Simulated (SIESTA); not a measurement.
# HgS under changes of volume

One of the cells (23.549 Å³/atom); the others are scaled copies at fixed shape and fractional positions:

```
CELL_PARAMETERS angstrom
4.14500 0.00000 0.00000
-2.07250 3.58968 0.00000
0.00000 0.00000 9.49600
ATOMIC_POSITIONS crystal
Hg 0.28020 0.28020 0.00000
Hg 0.00000 0.71980 0.33333
Hg 0.71980 0.00000 0.66667
S 0.51110 0.51110 0.50000
S 0.00000 0.48890 0.83333
S 0.48890 0.00000 0.16667
```

Measurements of this composition are mostly on another form, of space group No. 152.

| Property | Result |
| --- | --- |
| Program | SIESTA 5.4.2 |
| Functional | LDA |
| Potentials or basis | PseudoDojo 0.4 standard (LDA files) |
| Basis | DZP (energy shift 0.003 Ry; two zetas on semicore shells) |
| Grid cutoff | 800 Ry |
| Energy shift | 0.003 Ry |
| k mesh | 6 × 6 × 2 |
| Occupations | fermi-dirac, width 0.05 eV |
| Spin | no spin polarisation |

```tsv
volume (Å³/atom)	energy over the lowest point (meV/atom)	pressure (GPa)	gap on the mesh (eV)	largest force (eV/Å)
22.136	8.43	3.3	1.54	1.285
22.607	?	?	?	?
23.078	0.00	-0.3	1.40	0.852
23.549	3.12	-1.8	1.34	0.659
24.020	10.35	-3.1	1.28	0.480
24.491	21.29	-4.3	1.22	0.313
24.962	35.46	-5.3	1.17	0.158
```

Q: What does the run at 22.607 Å³/atom give?

A: Energy over the lowest point 1.57 meV/atom; pressure 1.4 GPa; gap on the mesh 1.47 eV; largest force 1.060 eV/Å.

Worked out: A Birch-Murnaghan fit of order 3 (a polynomial in V^(-2/3)) to the other rows has its minimum at 22.99 Å³/atom with B0 = V·E''(V) = 79 GPa and B' = 4.9 at fixed shape and positions, which overstates the stiffness. It gives 1.58 meV/atom at 22.607 Å³/atom, against the run's 1.57, and -dE/dV = 1.4 GPa, against 1.4. A straight line through the other rows of the gap, of slope -3.08 eV per unit of ln V (its deformation potential), gives 1.47 eV, against the run's 1.47.

Energies are extrapolated to zero smearing.

Caveats: short orbitals over semicore shells can move pressures by several GPa; the valence orbitals were made in a potential fitted to the semicore shell under them, which widens gaps by tenths of an eV or more; spin-orbit coupling is left out, which moves the levels of the heavy elements; the basis of atomic orbitals isn't converged, which shifts pressures, moduli and gaps; forces of over 1 eV/Å show positions far from the minimum, so gaps and moduli don't describe the material at rest (some runs).

A mesh can miss the band edges.

Time and hardware: 7 timed runs behind this (LDA single point; inputs of 6 atoms) took 88 s to 1.9 min of wall time each (median 1.7 min), on one thread of Intel Xeon at 2.5 GHz (Skylake/Cascade Lake). Launch command of the longest: `siesta HgS.fdf > HgS.out 2>&1`. The hosts were shared with other jobs.
